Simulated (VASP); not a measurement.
# C in VASP: a series of runs

Runs on C. Level: PBE. Tasks: single point.

All numbers are computed with VASP 6.6.1; they aren't measurements. Logs are shortened: lines on timing, memory, paths and dates and some standing lists are left out, and cuts for length are marked.

## (1) The cell of the first run

The cell holds a wire or tube with vacuum around it, 2 atoms: a = 9.000 Å, b = 9.300 Å, c = 2.784 Å, α = 90.00°, β = 90.00°, γ = 90.00°.

## (2) Single point, PBE, collinear spin

Input file INCAR:

```
SYSTEM = C
PREC = Accurate
ENCUT = 520
EDIFF = 1E-7
ISMEAR = 0
SIGMA = 0.05
LREAL = .False.
LASPH = .True.
NELM = 150
ALGO = Normal
ISIF = 2
LWAVE = .False.
LCHARG = .False.
ISPIN = 2
MAGMOM = 0.5 0.5
LORBIT = 11
GGA = PE
NBANDS = 15
```

Input file KPOINTS:

```
regular mesh
0
Gamma
  1 1 23
  0 0 0
```

Input file POSCAR:

```
C
1.0
    9.0000000000      0.0000000000      0.0000000000
    0.0000000000      9.3000000000      0.0000000000
    0.0000000000      0.0000000000      2.7836882771
C
2
Direct
    0.5000000000      0.5000000000      0.0000000000
    0.5000000000      0.5000000000      0.4650000000
```

Potentials or basis: VASP PAW PBE potentials, release 64 (C).

Launch:

```bash
cat potpaw_PBE.64/C/POTCAR > POTCAR
mpirun -np 1 vasp_std > vasp.out
```

OUTCAR:

```text
SYSTEM = C
   PREC = Accurate
   ENCUT = 520
   EDIFF = 1E-7
   ISMEAR = 0
   LREAL = .False.
   LASPH = .True.
   NELM = 150
   ISIF = 2
   ISPIN = 2
   LORBIT = 11
   GGA = PE

 ion  position               nearest neighbor table
   1  0.500  0.500  0.000-   2 1.29   2 1.49
   2  0.500  0.500  0.465-   1 1.29   1 1.49

  LATTYP: Found a simple orthorhombic cell.
 ALAT       =     2.7836882771
 B/A-ratio  =     3.2331206314
 C/A-ratio  =     3.3408913191

  Lattice vectors:

 A1 = (   0.0000000000,   0.0000000000,   2.7836882771)
 A2 = (   9.0000000000,   0.0000000000,   0.0000000000)
 A3 = (   0.0000000000,   9.3000000000,   0.0000000000)

Analysis of symmetry for initial positions (statically):
=====================================================================
 Subroutine PRICEL returns:
 Original cell was already a primitive cell.

 Routine SETGRP: Setting up the symmetry group for a
 simple orthorhombic supercell.

 Subroutine GETGRP returns: Found  8 space group operations
 (whereof  4 operations were pure point group operations)
 out of a pool of  8 trial point group operations.

The static configuration has the point symmetry C_2v.
 The point group associated with its full space group is D_2h.

Analysis of symmetry for dynamics (positions and initial velocities):
=====================================================================
 Subroutine PRICEL returns:
 Original cell was already a primitive cell.

 Routine SETGRP: Setting up the symmetry group for a
 simple orthorhombic supercell.

 Subroutine GETGRP returns: Found  8 space group operations
 (whereof  4 operations were pure point group operations)
 out of a pool of  8 trial point group operations.

The dynamic configuration has the point symmetry C_2v.
 The point group associated with its full space group is D_2h.

Analysis of structural, dynamic, and magnetic symmetry:
=====================================================================
 Subroutine PRICEL returns:
 Original cell was already a primitive cell.

 Routine SETGRP: Setting up the symmetry group for a
 simple orthorhombic supercell.

 Subroutine GETGRP returns: Found  8 space group operations
 (whereof  4 operations were pure point group operations)
 out of a pool of  8 trial point group operations.

The overall configuration has the point symmetry C_2v.
 The point group associated with its full space group is D_2h.

 Subroutine INISYM returns: Found  8 space group operations
 (whereof  4 operations are pure point group operations),
 and found     1 'primitive' translations

----------------------------------------------------------------------------------------

                                     Primitive cell

  volume of cell :     232.9947

  direct lattice vectors                    reciprocal lattice vectors
     9.000000000  0.000000000  0.000000000     0.111111111  0.000000000  0.000000000
     0.000000000  9.300000000  0.000000000     0.000000000  0.107526882  0.000000000
     0.000000000  0.000000000  2.783688277     0.000000000  0.000000000  0.359235626

  length of vectors
     9.000000000  9.300000000  2.783688277     0.111111111  0.107526882  0.359235626

  position of ions in fractional coordinates (direct lattice)
     0.500000000  0.500000000  0.000000000
     0.500000000  0.500000000  0.465000000

  ion indices of the primitive-cell ions
   primitive index   ion index
                 1           1
                 2           2

----------------------------------------------------------------------------------------

 KPOINTS: regular mesh

Automatic generation of k-mesh.
 Grid dimensions read from file:
 generate k-points for:    1    1   23

 Generating k-lattice:

  Cartesian coordinates                     Fractional coordinates (reciprocal lattice)
     0.111111111  0.000000000  0.000000000     1.000000000  0.000000000  0.000000000
     0.000000000  0.107526882  0.000000000     0.000000000  1.000000000  0.000000000
     0.000000000  0.000000000  0.015618940     0.000000000  0.000000000  0.043478261

  Length of vectors
     0.111111111  0.107526882  0.015618940
[... 34 lines left out ...]
   ICHARG =      2    charge: 1-file 2-atom 10-const
   ISPIN  =      2    spin polarized calculation?
   LNONCOLLINEAR =      F non collinear calculations
   LSORBIT =      F    spin-orbit coupling
   LASPH  =      T    aspherical Exc in radial PAW
   ENCUT  =  520.0 eV  38.22 Ry    6.18 a.u.  16.73 17.29  5.18*2*pi/ulx,y,z
   NELM   =    150;   NELMIN=  2; NELMDL= -5     # of ELM steps
   EDIFF  = 0.1E-06   stopping-criterion for ELM
   LREAL  =      F    real-space projection
   EDIFFG = 0.1E-05   stopping-criterion for IOM
   NSW    =      0    number of steps for IOM
   IBRION =     -1    ionic relax: 0-MD 1-quasi-New 2-CG
   NFREE  =      0    steps in history (QN), initial steepest desc. (CG)
   ISIF   =      2    stress and relaxation
   ISYM   =      2    0-nonsym 1-usesym 2-fastsym
   POTIM  = 0.5000    time-step for ionic-motion
   TEBEG  =    0.0;   TEEND  =   0.0 temperature during run
   PSTRESS=    0.0 pullay stress
   NELECT =       8.0000    total number of electrons
   NUPDOWN=      -1.0000    fix difference up-down
   EMIN   =  10.00;   EMAX   =-10.00  energy-range for DOS
   EFERMI =   0.00;   METHOD = LEGACY
   ISMEAR =     0;   SIGMA  =   0.05  broadening in eV -4-tet -1-fermi 0-gaus
   EFERMI_NEDOS =   21; number of points for ismear=-14 and -15
   IALGO  =     38    algorithm
   IMIX   =      4    mixing-type and parameters
     AMIX     =   0.40;   BMIX     =  1.00
     AMIX_MAG =   1.60;   BMIX_MAG =  1.00
  volume/ion in A,a.u.               =     116.50       786.16
  Fermi-wavevector in a.u.,A,eV,Ry     =   0.532095  1.005514  3.852156  0.283125
  Thomas-Fermi vector in A             =   1.555423
   LORBIT       =     11    0 simple, 1 ext, 2 COOP (PROOUT), +10 PAW based schemes
   GGA     = PE    functional components
   LHFCALC =     F    Hartree Fock is set to
   AEXX    =    0.0000 exact exchange contribution
   IVDW    =     0    specifies the selected vdW correction
   LEPSILON=     F    determine dielectric tensor
   LRPA    =     F    only Hartree local field effects (RPA)
 spin polarized calculation
 Gauss-broadening in eV      SIGMA  =   0.05
  energy-cutoff  :      520.00
  volume of cell :      232.99
 maximum number of plane-waves:      6294
 NGX is ok and might be reduce to    70
   NGX = 33   NGY = 35   NGZ = 11

 number of electron       8.0000000 magnetization      -0.0000074

 number of electron       8.0000000 magnetization       0.0000017

 Free energy of the ion-electron system (eV)
  ---------------------------------------------------
  ext. energy  EPLUGINS =         0.00000000
  ---------------------------------------------------
  free energy    TOTEN  =       -15.80269972 eV

  energy without entropy =      -15.80269972  energy(sigma->0) =      -15.80269972

 E-fermi :  -5.3709     XC(G=0):  -1.7825

 val. band max:       -5.5930998824   @ k =   0.0000   0.0000   0.4783
 cond. band min:      -3.8446948626   @ k =   0.0000   0.0000   0.4783
 fundamental gap:      1.7484050198
 Fermi energy:        -5.3709385993

 spin component 1

 k-point     1 :       0.0000    0.0000    0.0000
  band No.  band energies     occupation
      1     -20.1023      1.00000
      2     -12.8638      1.00000
      3      -9.1743      1.00000
      4      -9.1742      1.00000
      5      -0.1957      0.00000
      6       0.1091      0.00000
      7       1.5698      0.00000
      8       1.5778      0.00000
      9       1.6789      0.00000
     10       2.2488      0.00000
     11       2.6258      0.00000
     12       3.6668      0.00000
     13       3.6737      0.00000
     14       4.1053      0.00000
[... 184 lines left out ...]
      1     -17.9902      1.00000
      2     -16.5829      1.00000
      3      -5.5931      1.00000
      4      -5.5931      1.00000
      5      -3.8447      0.00000
      6      -3.8446      0.00000
      7       3.5628      0.00000
      8       4.4323      0.00000
      9       5.8614      0.00000
     10       5.9611      0.00000
     11       6.0257      0.00000
     12       6.0676      0.00000
     13       6.7197      0.00000
     14       6.7993      0.00000
     15       6.8722      0.00000
 Fermi energy:        -5.3709385993

 spin component 2

 k-point     1 :       0.0000    0.0000    0.0000
  band No.  band energies     occupation
      1     -20.1023      1.00000
      2     -12.8638      1.00000
      3      -9.1743      1.00000
      4      -9.1742      1.00000
      5      -0.1948      0.00000
      6       0.1091      0.00000
      7       1.5711      0.00000
      8       1.5769      0.00000
      9       1.6801      0.00000
     10       2.2555      0.00000
     11       2.6259      0.00000
     12       3.6724      0.00000
     13       3.6789      0.00000
     14       4.1053      0.00000
[... 185 lines left out ...]
      2     -16.5829      1.00000
      3      -5.5931      1.00000
      4      -5.5931      1.00000
      5      -3.8447      0.00000
      6      -3.8446      0.00000
      7       3.5629      0.00000
      8       4.4329      0.00000
      9       5.8650      0.00000
     10       5.9623      0.00000
     11       6.0246      0.00000
     12       6.0686      0.00000
     13       6.7254      0.00000
     14       6.8005      0.00000
     15       6.9064      0.00000

------------------------ aborting loop because EDIFF is reached ----------------------------------------

  FORCE on cell =-STRESS in cart. coord.  units (eV):
  Direction    XX          YY          ZZ          XY          YZ          ZX
  --------------------------------------------------------------------------------------
  -------------------------------------------------------------------------------------
  Total       -0.0076692     -0.0081267    -14.8919943      0.0000000      0.0000000      0.0000000
  in kB       -0.0527370     -0.0558831   -102.4041094      0.0000000      0.0000000      0.0000000
  external PRESSURE =     -34.1709099 kB  Pullay stress =       0.0000000 kB

 VOLUME and BASIS-vectors are now :
 -----------------------------------------------------------------------------
  energy-cutoff  :      520.00
  volume of cell :      232.99
      direct lattice vectors                 reciprocal lattice vectors
     9.000000000  0.000000000  0.000000000     0.111111111  0.000000000  0.000000000
     0.000000000  9.300000000  0.000000000     0.000000000  0.107526882  0.000000000
     0.000000000  0.000000000  2.783688277     0.000000000  0.000000000  0.359235626

 POSITION                                       TOTAL-FORCE (eV/Angst)
 -----------------------------------------------------------------------------------
      4.50000      4.65000      0.00000         0.000000      0.000000     -0.617463
      4.50000      4.65000      1.29442         0.000000      0.000000      0.617463
 -----------------------------------------------------------------------------------
    total drift:                                0.000000      0.000000     -0.000008

  FREE ENERGIE OF THE ION-ELECTRON SYSTEM (eV)
  ---------------------------------------------------
  free  energy   TOTEN  =       -15.8026997170 eV

  energy  without entropy=      -15.8026997170  energy(sigma->0) =      -15.80269972

 total charge

# of ion       s       p       d       tot
------------------------------------------
    1        0.830   1.629   0.000   2.459
    2        0.830   1.629   0.000   2.459
--------------------------------------------------
tot          1.661   3.258   0.000   4.919

 magnetization (x)

# of ion       s       p       d       tot
------------------------------------------
    1        0.000  -0.000   0.000   0.000
    2        0.000  -0.000   0.000   0.000
--------------------------------------------------
tot          0.000  -0.000   0.000   0.000
```

It took 3.7 min on 1 thread of Intel Xeon 8259CL, shared host; peak memory 0.43 GiB.

What came out:

```yaml
Free_energy: -15.8027 eV
Largest_force: 0.617 eV/Å
Band_gap_on_the_k_mesh: 1.75 eV
Net_moment: 0.00 μB per cell
Valence_electrons_inside_the_program's_atomic_spheres: C 2.46
```

Forces in eV/Å, atoms in the order of the input:
```
C    0.000  0.000 -0.617
C    0.000  0.000  0.617
```

(Part 1 of 2 ends here.)
